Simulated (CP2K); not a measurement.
SiO2:

```xyz
12
Lattice="5.0691 0.0000 0.0000 -2.5345 4.3899 0.0000 0.0000 0.0000 8.5585" Properties=species:S:1:pos:R:3 pbc="T T T"
Si    0.0000    2.9266    3.7411
Si    0.0000    2.9266    0.5381
Si    2.5345    1.4633    4.8174
Si    2.5345    1.4633    8.0204
O     2.1354    0.0000    0.0000
O     0.0000    2.9266    2.1396
O     2.5345    1.4633    6.4189
O    -1.4668    2.5406    4.2792
O     1.4668    2.5406    0.0000
O     2.9337    0.0000    4.2792
O     1.0677    1.8493    4.2792
O    -1.0677    1.8493    0.0000
```

The cell comes from a database or a generator and needn't be the stable form of this composition.

Base run:

* Program: CP2K 2026.2
* Functional: PBE
* Potentials or basis: POTENTIAL_UZH Si GTH-PBE-q4, O GTH-PBE-q6; TZV2P-MOLOPT-PBE-GTH basis
* Density cutoff: 9524 eV
* k mesh: 5 × 5 × 3
* Occupations: fermi-dirac, width 0.05 eV
* Spin: no spin polarisation

Its results: pressure 2.7 GPa; largest force 0.152 eV/Å.

Problem. The run is repeated on the same cell with these changes: potentials or basis from POTENTIAL_UZH Si GTH-PBE-q4, O GTH-PBE-q6; TZV2P-MOLOPT-PBE-GTH basis to POTENTIAL_UZH Si GTH-PBE-q4, O GTH-PBE-q6; TZVP-MOLOPT-PBE-GTH basis; basis sets from Si TZV2P-MOLOPT-PBE-GTH-q4, O TZV2P-MOLOPT-PBE-GTH-q6 to Si TZVP-MOLOPT-PBE-GTH-q4, O TZVP-MOLOPT-PBE-GTH-q6. What comes out?

Solution. Pressure 3.7 GPa; largest force 0.250 eV/Å.

Caveats: the basis of atomic orbitals isn't converged, which shifts pressures, moduli and gaps.

Time and hardware: of two timed runs behind this (PBE band structure; inputs of 12 atoms), the shorter took 41 s of wall time and the longer 2 min, on 2 MPI ranks of Arm Neoverse V1. Launch command: `OMP_NUM_THREADS=1 mpirun -n 2 cp2k.psmp -i sio2_bands.inp -o sio2_bands.out`. The hosts were shared, so the times are rough.
